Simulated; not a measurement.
Na2CdGe2S6: which input changes reach the field gradients?

Cell: a measured structure from the Crystallography Open Database (COD).

Space group Cc (No. 9); a = 7.3120, b = 12.6720, c = 11.5280 Å, β = 98.87°.

```
site  Wyckoff  site symmetry       x       y       z
 Na1       4a              1  0.6222  0.3000  0.2804
 Na3       4a              1  0.5219  0.0115  0.6486
  Cd       4a              1  0.6886  0.7513  0.4409
 Ge7       4a              1  0.5628  0.3628  0.6634
 Ge9       4a              1  0.8788  0.0246  0.4148
 S11       4a              1  0.6177  0.9453  0.4242
 S13       4a              1  0.1345  0.9341  0.4973
 S15       4a              1  0.3715  0.6869  0.4705
 S17       4a              1  0.9091  0.9994  0.7258
 S19       4a              1  0.3932  0.2206  0.6360
 S21       4a              1  0.3236  0.8436  0.7800
```

One atom of each set is listed; the run and its k-mesh use a cell of 22 atoms with edges of 7.32, 7.32, 11.53 Å.

Reference run. Method: Kohn–Sham DFT, PBE, plane waves and PAW, scalar-relativistic, 420 eV cutoff, Γ-centred 5×5×3 k-points, Fermi–Dirac smearing 0.02 eV.

It gives V_zz (10²¹ V/m²) S13 -15.56 (η 0.61), Ge9 -7.04 (η 0.81), Cd -2.05 (η 0.26), among others. Each of these runs changes the input as listed (caps on SCF iterations aside):

A. hamiltonian.hubbard: not typed → {sites: [{species: Na, l: p, u_eff: 20.0}]}
B. kpoints.mp_grid.grid: [5, 5, 3] → [2, 2, 2]; hamiltonian.xc: pbe → pbesol

(1) Which of these changes matter for the gradients?

Results:

(1) 

```csv
run,S13 V_zz (η),Ge9 V_zz (η),Cd V_zz (η),"largest change of a gradient tensor, all atoms",note
A,-16.90 (0.65),-6.68 (0.75),-2.72 (0.58),2.35,converged
B,-15.42 (0.61),-7.07 (0.79),-1.81 (0.09),0.55,converged; another functional; mesh coarser than the reference's
```

Run A moves them most, on S11 (V_zz from 14.27 to 15.10); against its own size the tensor moves most on Cd among sites above 0.3 (by 0.95, V_zz from -2.05 to -2.72). Run A holds an enormous U, so its numbers aren't properties of the crystal.

Run B changes kpoints.mp_grid.grid, hamiltonian.xc together, so the table can't tell their shares apart.

On the reference run: The largest force is 0.6 eV/Å, so the atoms aren't at the calculated equilibrium and relaxing them would move these values. Without spin–orbit coupling (the program notes it for Cd) the gradients can shift by some per cent, and by up to a factor of two, as the program warns.

Cost: 3 timed runs behind this (inputs of 22 atoms) took 38 s to 5.9 min of wall time each, on one thread of Arm Neoverse V1. Launch command: `dft run input.yaml --threads 1 --pin off --max-ram 3072MiB --backend cpu --events-out ev --progress --plain --runs-dir out`. The hosts were shared with other jobs. The program was a development build.
